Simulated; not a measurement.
Ge: an alloy series on one sublattice

Ge, P6_3/mmc, a = 3.996 Å, c = 6.603 Å. This isn't the element's structure at ambient conditions. The program: r2SCAN, PAW, 500 eV, Γ-centred 10×6×6 mesh on 8 atoms, Gaussian smearing 0.10 eV; no spin polarisation. Si replaces Ge on a share x of its sites in ordered cells of 8 atoms, relaxed within their symmetry; both ends keep this structure. The mixing energy is per mixed site over the two ends. Neither end has its usual structure, and against the stable forms the mixing energies would lie higher. A gap is open only at x = 0.12, 0.25, 0.50, 0.75, 1.00; the other cells are metals at this level or have one under the smearing (x = 0.00), too small to resolve.

| x | mixing energy (meV/site) | V (Å³/atom) |
| --- | --- | --- |
| 0.000 | 0.0 | 22.823 |
| 0.125 | 4.7 | 22.420 |
| 0.250 | ? | ? |
| 0.500 | 8.2 | 21.347 |
| 0.750 | 6.0 | 20.728 |
| 1.000 | 0.0 | 20.165 |

Fit the regular-solution form ΔH = Ω x(1 − x), and V = the straight line between the end volumes + b x(1 − x), to the other rows and predict the missing row.

With w = x(1 − x): x = 0.125, w = 0.1094, ΔH/w = 43, excess volume -0.071; x = 0.500, w = 0.2500, ΔH/w = 33, excess volume -0.147; x = 0.750, w = 0.1875, ΔH/w = 32, excess volume -0.101. Least squares through zero (Σ w·y / Σ w²) gives Ω = 33.65 meV and b = -0.5795 Å³. ΔH/w isn't constant, so Ω is only an average. At face value a random solution would unmix below Ω/2k_B = 200 K. At x = 0.250, w = 0.1875: ΔH = 6.3 meV/site and V = 22.050 Å³/atom (computed 22.041). The run gave 9.4 meV/site, so the fit is 3.1 meV/site too low, 33 % of the span of the series, against an rms of 0.6 meV/site on the fitted rows. ΔH/w is 50 meV in this row and 32 to 43 in the others: each row is one ordered cell, not a random alloy, and the form has no term for order or for a skew between the two ends.

The computed energies at x = 0.250 and 0.750 differ by 3.4 meV/site, which can't be told from the effect of order: each row is a single order.

2 further runs of this set didn't finish or converge.

Cost: 6 runs of about 26 core-minutes in all, on Intel Xeon 6975P-C (Granite Rapids) (shared hosts).